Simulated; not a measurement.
# Relaxed lattice of ScAl against the functional

Method: plane-wave DFT with PAW (420 eV, 500 eV for r²SCAN). Each run relaxes cell and atoms to zero pressure from this start:

```cif
data_structure
_symmetry_space_group_name_H-M 'P 1'
_symmetry_Int_Tables_number 1
_cell_length_a 3.3703
_cell_length_b 3.3703
_cell_length_c 3.3703
_cell_angle_alpha 90.000
_cell_angle_beta 90.000
_cell_angle_gamma 90.000
_cell_volume 38.28
loop_
_atom_site_label
_atom_site_type_symbol
_atom_site_fract_x
_atom_site_fract_y
_atom_site_fract_z
_atom_site_occupancy
Sc1 Sc 0.50000 0.50000 0.50000 1
Al1 Al 0.00000 0.00000 0.00000 1
```

* Γ-centred k-mesh: 12×12×12
* occupation rule: Gaussian smearing, 0.1 eV
* spin treatment: unpolarised

Lengths are those of the conventional cell, space group Pm-3m.

Order by relaxed volume, smallest first.
A. LDA
B. PBEsol
C. r2SCAN
D. PBE

A (18.09 Å³/atom), B (18.70 Å³/atom), C (19.12 Å³/atom), D (19.29 Å³/atom).

```tsv
functional	a (Å)	volume (Å³/atom)	gap on mesh (eV)
LDA	3.308	18.09	metal
PBEsol	3.344	18.70	metal
PBE	3.379	19.29	metal
r2SCAN	3.369	19.12	metal
```

Cost: 4 runs of about 1.8 core-minutes in all, on Intel Xeon Processor @ 2.50GHz (Skylake/Cascade Lake) (shared hosts).